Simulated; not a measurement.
TiMo: the effect of functional

Crystal: TiMo.

```xyz
2
Lattice="1.6248 -2.4067 0.0000 1.6248 2.4067 0.0000 0.0000 0.0000 4.3341" Properties=species:S:1:pos:R:3 pbc="T T T"
Mo    0.0000    0.0000    0.0000
Ti    1.6248    0.0000    2.1670
```

The cell comes from a database or a generator and needn't be the stable form of this composition.

The cell isn't the ideal one: volume scaled by 1.06.

Alike in all runs:

| Quantity | Value |
| --- | --- |
| Program | unnamed code |
| Task | single point |
| Potentials or basis | built-in PAW |
| k mesh | 10 × 10 × 6 |
| Occupations | fermi-dirac, width 0.05 eV |
| Spin | no spin polarisation |

| functional | cutoff | pressure (GPa) |
| --- | --- | --- |
| LDA | 420 eV (not typed: the program's choice for these potentials) | -19.4 |
| PBEsol | 420 eV (not typed: the program's choice for these potentials) | -15.0 |
| r2SCAN | 500 eV (not typed: the program's choice for these potentials) | ? |

What does the run with functional r2SCAN give?

Pressure -11.1 GPa.

Caveats: the PAW data sets come from PBE, with cores solved anew for the run's functional, which leaves a small shift of forces and pressure.

Wall time of the runs with 2 atoms in the input: LDA single point, 3.4 s; PBEsol single point, 4.4 s; r2SCAN single point, 6.5 s. They ran on one thread of Intel Xeon at 2.3 GHz. Each time covers all that its run computed. The hosts were shared, so the times are rough. The program was a development build.
